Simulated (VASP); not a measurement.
Crystal: CrBr2.

```xyz
3
Lattice="3.7447 -1.8311 0.0000 3.7447 1.8311 0.0000 -0.7268 0.0000 6.4659" Properties=species:S:1:pos:R:3 pbc="T T T"
Br    2.0956    0.0000    4.9579
Br    4.6669    0.0000    1.5080
Cr    0.0000    0.0000    0.0000
```

The cell is a database's computed one.

```yaml
Program: VASP 6.6.1
Task: relaxation of cell and atoms
Functional: PBEsol
Dispersion: rVV10
Potentials_or_basis: VASP PAW PBE potentials, release 64 (Br, Cr_pv)
Cutoff: 600 eV
k_mesh: 6 × 6 × 3
Occupations: fermi-dirac, width 0.05 eV
Spin: collinear spin, ferromagnetic start
Starting_moments: "[0.0, 0.0, 3.0] μB"
```

At the start: pressure -2.6 GPa; volume 29.56 Å³/atom.

Q: Where does the relaxation end?

A: Over 24 steps the energy falls by 24.6 meV/atom and the volume is 25.82 Å³/atom (-12.6 %); space group C2/m (No. 12, to 0.05 Å); moment 4.00 μB per cell.

Step by step:
```tsv
step	energy change (eV)	largest force (eV/Å)	pressure (GPa)	volume (Å³)
1	0.0000	0.3678	-2.65	88.67
2	-0.0366	0.3714	0.99	82.54
3	-0.0455	0.1367	-0.24	84.32
4	-0.0527	0.1119	-0.21	83.45
5	-0.0642	0.0636	-0.07	81.53
6	-0.0641	0.0688	0.50	77.68
7	-0.0684	0.0409	0.13	79.68
8	-0.0702	0.0305	-0.32	79.84
9	-0.0702	0.0290	-0.31	79.84
10	-0.0714	0.0462	-0.04	79.17
11	-0.0714	0.0495	-0.03	79.14
12	-0.0714	0.0557	0.01	79.07
13	-0.0714	0.0514	-0.03	79.12
14	-0.0718	0.0475	-0.01	78.94
15	-0.0726	0.0357	0.03	78.41
16	-0.0730	0.0175	0.13	77.36
17	-0.0732	0.0263	-0.03	77.38
18	-0.0732	0.0249	-0.02	77.38
19	-0.0732	0.0218	0.00	77.38
20	-0.0734	0.0153	0.01	77.39
21	-0.0736	0.0197	0.05	77.40
22	-0.0737	0.0077	-0.07	77.55
23	-0.0737	0.0076	-0.06	77.53
24	-0.0738	0.0056	0.00	77.46
```

Final structure:
```xyz
3
Lattice="3.4928 -1.7987 0.0478 3.4928 1.7987 0.0478 -0.5952 0.0000 6.1565" Properties=species:S:1:pos:R:3 pbc="T T T"
Br    1.9919    0.0000    4.7071
Br    4.3985    0.0000    1.5450
Cr    0.0000    0.0000    0.0000
```

Caveat: the PAW data sets were made with another functional, which shifts forces and pressure a little.

Time and hardware: the VASP run behind this (3 atoms in its input) took 34 min of wall time on one MPI rank of Intel Xeon 6975P-C (Granite Rapids). Launch command: `mpirun -np 1 vasp_std > vasp.out`. The host was shared, so the time is rough.
